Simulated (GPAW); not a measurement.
Runs of GPAW 26.7.0 on PbSe (Clausthalite). The structure is cubic, space group Fm-3m (No. 225). The conventional cell has a = 6.121 Å, b = 6.121 Å, c = 6.121 Å, α = 90.00°, β = 90.00°, γ = 90.00°. Around Pb (site symmetry m-3m) lie 6 Se at 3.06 Å. Around Se (site symmetry m-3m) lie 6 Pb at 3.06 Å. 

| task | level | potentials or basis | cell | k mesh | cutoff (eV) | smearing | maxiter | convergence | displacement | relaxed first | random start of the orbitals | other keys | mesh quality | gap on the mesh (eV) | pressure (GPa) |
| --- | --- | --- | --- | --- | --- | --- | --- | --- | --- | --- | --- | --- | --- | --- | --- |
| Born charges | PBEsol+D4 | PAW data sets generated in the run's folder for this functional, pw | atoms relaxed | 4 × 4 × 4 | 510 | fermi-dirac 0.01 eV | 150 | density=1e-06 eigenstates=1e-09 | 0.02 | ions | - | - | coarse | 0.16 | -2.1 |
| Born charges | LDA | PAW data sets generated in the run's folder for this functional, pw | relaxed | 5 × 5 × 5 | 510 | fermi-dirac 0.01 eV | 100 | density=1e-06 eigenstates=1e-09 | 0.02 | cell | yes | several, not listed | coarse | - | 0.0 |
| single point | PBEsol | PAW data sets generated in the run's folder for this functional, pw | as given | 8 × 8 × 8 | 600 | gaussian 0.05 eV | 150 | - | - | - | - | - | not flagged | 0.15 | -0.7 |
| relaxation of cell and atoms | BLYP+D3(BJ) | PAW data sets generated in the run's folder for this functional, pw | relaxed to -2 GPa | 8 × 8 × 8 | 600 | fermi-dirac 0.05 eV | 150 | density=1e-05 forces=0.0001 | - | - | - | - | not flagged | (a) | -2.0 |

Alike in all rows: no spin polarisation.

Q: Estimate the missing entries.

A: (a) 0.56.

Caveats: some runs use coarse meshes; spin-orbit coupling is left out, which as a rule narrows the gap of such compounds by several tenths of an eV (some runs); the cutoff is short for stress and forces, so pressures can be off by a GPa or more (some runs); the LO-TO splitting is left out (some runs); some modes are imaginary (some runs); the real-space grid changes only in steps as the cell moves (some runs).

A k mesh can miss the band edges, and the runs leave out spin-orbit coupling on Pb, Se.

Runs at the PBE level aren't shown here.

Cost: 4 timed runs behind this (inputs of 2 atoms) took 23 s to 8.8 min of wall time each, on one thread of Arm Neoverse V1. For example: PBEsol single point, 23 s; BLYP+D3(BJ) cell relaxation, 89 s. Each time covers all that its run computed. The hosts were shared with other jobs, which can slow a run.
